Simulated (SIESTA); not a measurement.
Input of a SIESTA 5.4.2 run:

File TiRh.fdf:

```
SystemName                      TiRh
SystemLabel                     TiRh
NumberOfSpecies                 2
NumberOfAtoms                   2
%block ChemicalSpeciesLabel
  1  45 Rh
  2  22 Ti
%endblock ChemicalSpeciesLabel

LatticeConstant                 1.0 Ang
%block LatticeVectors
     2.9880000000     0.0000000000     0.0000000000
     0.0000000000     2.9880000000     0.0000000000
     0.0000000000     0.0000000000     3.3500000000
%endblock LatticeVectors
AtomicCoordinatesFormat         Fractional
%block AtomicCoordinatesAndAtomicSpecies
     0.0000000000     0.0000000000     0.0000000000  1  Rh
     0.5000000000     0.5000000000     0.5000000000  2  Ti
%endblock AtomicCoordinatesAndAtomicSpecies

%block kgrid.MonkhorstPack
    9   0   0  0.0
    0   9   0  0.0
    0   0   8  0.0
%endblock kgrid.MonkhorstPack
XC.Functional                   GGA
XC.Authors                      PBEsol
PAO.BasisSize                   SZP
PAO.EnergyShift                 0.003 Ry
Mesh.Cutoff                     800 Ry
OccupationFunction              FD
ElectronicTemperature           0.05 eV
MaxSCFIterations                120
SCF.MustConverge                false
SCF.Mixer.Method                Pulay
SCF.Mixer.Weight                0.25
SCF.Mixer.History               8
SCF.DM.Tolerance                5.0e-05
SCF.H.Tolerance                 1.0e-03 eV
WriteForces                     true
Charge.Mulliken                 end
BandLinesScale                  ReciprocalLatticeVectors
%block BandLines
    1    0.000000   0.000000   0.000000  \Gamma
    8    0.000000   0.500000   0.000000  X
    8    0.500000   0.500000   0.000000  M
   12    0.000000   0.000000   0.000000  \Gamma
    8    0.000000   0.000000   0.500000  Z
    8    0.000000   0.500000   0.500000  R
    8    0.500000   0.500000   0.500000  A
   12    0.000000   0.000000   0.500000  Z
    1    0.000000   0.500000   0.000000  X
    8    0.000000   0.500000   0.500000  R
    1    0.500000   0.500000   0.000000  M
    8    0.500000   0.500000   0.500000  A
%endblock BandLines
```

Potentials or basis: PseudoDojo 0.4 standard (PBEsol files), SZP (energy shift 0.003 Ry).

Command:

```console
$ siesta TiRh.fdf > TiRh.out 2>&1
```

Q: What does it give for the pressure?

A: -2.4 GPa.

Q: Estimate the band gap on the k mesh.

A: None (metal or under the smearing width).

Stress tensor (GPa, compression positive):
```
-2.76  0.00  0.00
 0.00 -2.76  0.00
 0.00  0.00 -1.55
```

Caveat: the basis of atomic orbitals isn't converged, which shifts pressures, moduli and gaps.

Cost: the PBEsol band structure behind this (2 atoms in its input) took 67 s on one thread of Arm Neoverse V1. The host was shared with other jobs, which can slow a run.
